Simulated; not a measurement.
LuTe, space group Fm-3m, relaxations under a series of pressures

With the program through its Python package.

The cells in order, each with its output:

```python
import warnings

import dft
import numpy as np
import pandas as pd

WIDTH_EV = 0.1
XC = "lda"
K_SPACING = 0.2
```

```python
def edges_and_angles(cell):
    cell = np.asarray(cell)
    a, b, c = np.linalg.norm(cell, axis=1)
    cosines = cell[1] @ cell[2] / (b * c), cell[0] @ cell[2] / (a * c), cell[0] @ cell[1] / (a * b)
    return (a, b, c, *np.degrees(np.arccos(cosines)))

warnings.simplefilter("ignore", dft.DeckWarning)

system = (
    dft.Lattice.fcc(5.961)
    .space_group(225)
    .atom("Lu", (0.0, 0.0, 0.0))
    .atom("Te", (0.5, 0.0, 0.0))
    .primitive()
)
```

```python
base = system.calculation()
base = base.occupations(dft.OccupationsMethod.FERMI_DIRAC, width=WIDTH_EV)
base = base.functional(XC)
base = base.kpoints(spacing=K_SPACING)
```

```python
# H = F + PV, with 1 GPa A^3 = 1/160.21766 eV
rows = []
for pressure in [-2, 0, 2, 5, 10]:
    done = base.relax(cell=True, pressure=pressure).run(threads=1, backend="cpu")
    cell = done.lattice.cell_ang
    n_atoms = len(done.lattice.sites)
    volume = abs(np.linalg.det(cell)) / n_atoms
    enthalpy = done.report["free_energy_ev"] / n_atoms + pressure * volume / 160.21766
    rows.append((pressure, volume, enthalpy, *edges_and_angles(cell)))
    print(f"{pressure} GPa done: {volume:.4f} A^3/atom")

table = pd.DataFrame(rows, columns=["P_GPa", "V_A3_atom", "H_eV_atom", "a", "b", "c", "alpha", "beta", "gamma"])
print(table.round(4).to_string(index=False))
p, v = np.array([row[0] for row in rows], float), np.array([row[1] for row in rows])
print("mean bulk modulus between rows (GPa):", np.round(-np.diff(p) / np.diff(np.log(v)), 1))
```

    -2 GPa done: 26.2669 A^3/atom
    0 GPa done: 25.5558 A^3/atom
    2 GPa done: 24.9462 A^3/atom
    5 GPa done: 24.1554 A^3/atom
    10 GPa done: 23.0717 A^3/atom
     P_GPa  V_A3_atom   H_eV_atom      a      b      c  alpha  beta  gamma
        -2    26.2669 -10661.5738 4.2039 4.2039 4.2039   60.0  60.0   60.0
         0    25.5558 -10661.2504 4.1656 4.1656 4.1656   60.0  60.0   60.0
         2    24.9462 -10660.9353 4.1322 4.1322 4.1322   60.0  60.0   60.0
         5    24.1554 -10660.4759 4.0881 4.0881 4.0881   60.0  60.0   60.0
        10    23.0717 -10659.7398 4.0260 4.0260 4.0260   60.0  60.0   60.0
    mean bulk modulus between rows (GPa): [ 72.9  82.8  93.1 108.9]

The volume falls from 26.27 Å³ an atom at -2 GPa to 23.07 at 10 GPa, by 12.2 %. Between -2 and 0 GPa, -V dP/dV is about 73 GPa, a mean over that step.

Reading the output:
- Absolute energies stand on the zero of these potentials, so only differences at equal settings mean something.
- At a fixed pressure a relaxation lowers the enthalpy F + PV, while F alone can rise.
- Edges and angles are those of the cell as typed, here a primitive one, not of the conventional cell.
- The structure is a deposited one; some such entries were measured under pressure or heat, so a shift against it needn't be the functional's error alone.
- Symmetry holds the cell in this phase, whether or not it is the stable one at each pressure.
- Finished in 110 s on 1 thread of Arm Neoverse V2 (shared host), peak memory 0.5 GiB.
